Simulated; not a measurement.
Relaxed (001) slab cut from GaAs (space group P6_3mc (No. 186)); the slab's formula is GaAs, its outer planes Ga (top) and As (bottom):

```yaml
crystal:
  lattice:
    - [4.04920, 0.00000, 0.00000]
    - [-2.02460, 3.50671, 0.00000]
    - [0.00000, 0.00000, 25.84905]
  atoms:
    - { symbol: As, position: [0.33333, 0.66667, 0.28665] }
    - { symbol: Ga, position: [0.66667, 0.33333, 0.31986] }
    - { symbol: As, position: [0.66667, 0.33333, 0.42017] }
    - { symbol: Ga, position: [0.33333, 0.66667, 0.45091] }
    - { symbol: As, position: [0.33333, 0.66667, 0.55011] }
    - { symbol: Ga, position: [0.66667, 0.33333, 0.58056] }
    - { symbol: As, position: [0.66667, 0.33333, 0.68163] }
    - { symbol: Ga, position: [0.33333, 0.66667, 0.71011] }
```

The calculation used DFT PBE, scalar-relativistic, plane waves, PAW. Settings: cutoff 420 eV, Γ-centred mesh 9×9×1 on the computed 8-atom cell, Gaussian smearing of 0.05 eV; no spin polarisation. The cell repeats along c with a dipole correction in the vacuum.

The potential is the smooth part; its values at the atoms depend on the PAW datasets.

Q: How does the plane-averaged electrostatic potential energy of an electron run along c, counted from the Fermi level?

A:
| z (Å) | V (eV) |
| --- | --- |
| 2.58 | 5.90 |
| 2.87 | 5.90 |
| 3.16 | 5.90 |
| 3.45 | 5.90 |
| 3.73 | 5.90 |
| 4.02 | 5.90 |
| 4.31 | 5.90 |
| 4.60 | 5.89 |
| 4.88 | 5.87 |
| 5.17 | 5.83 |
| 5.46 | 5.74 |
| 5.74 | 5.54 |
| 6.03 | 5.10 |
| 6.32 | 4.13 |
| 6.61 | 1.94 |
| 6.89 | -0.07 |
| 7.18 | -0.65 |
| 7.47 | -2.05 |
| 7.75 | -4.62 |
| 8.04 | -5.54 |
| 8.33 | -3.83 |
| 8.62 | -1.89 |
| 8.90 | 0.19 |
| 9.19 | 2.42 |
| 9.48 | 3.35 |
| 9.77 | 3.02 |
| 10.05 | 1.05 |
| 10.34 | -0.96 |
| 10.63 | -1.59 |
| 10.91 | -3.11 |
| 11.20 | -5.50 |
| 11.49 | -6.29 |
| 11.78 | -4.48 |
| 12.06 | -2.38 |
| 12.35 | -0.13 |
| 12.64 | 1.99 |
| 12.92 | 2.66 |
| 13.21 | 1.97 |
| 13.50 | -0.31 |
| 13.79 | -1.82 |
| 14.07 | -2.44 |
| 14.36 | -4.45 |
| 14.65 | -6.57 |
| 14.94 | -6.45 |
| 15.22 | -4.26 |
| 15.51 | -2.19 |
| 15.80 | 0.20 |
| 16.08 | 1.92 |
| 16.37 | 2.24 |
| 16.66 | 1.21 |
| 16.95 | -1.20 |
| 17.23 | -2.51 |
| 17.52 | -3.45 |
| 17.81 | -5.61 |
| 18.09 | -7.31 |
| 18.38 | -6.50 |
| 18.67 | -4.01 |
| 18.96 | -1.71 |
| 19.24 | 0.73 |
| 19.53 | 2.18 |
| 19.82 | 2.86 |
| 20.10 | 3.20 |
| 20.39 | 3.36 |
| 20.68 | 3.45 |
| 20.97 | 3.49 |
| 21.25 | 3.51 |
| 21.54 | 3.52 |
| 21.83 | 3.53 |
| 22.12 | 3.53 |
| 22.40 | 3.53 |
| 22.69 | 3.53 |
| 22.98 | 3.53 |
| 23.26 | 3.53 |

The vacuum level lies 3.53 eV (top face) and 5.90 eV (bottom face) above the Fermi level.

The reference crystal is the wurtzite form of GaAs, which isn't its usual structure.

Cost: 1 run of about 3.2 core-minutes, on Arm Neoverse V1 (shared hosts).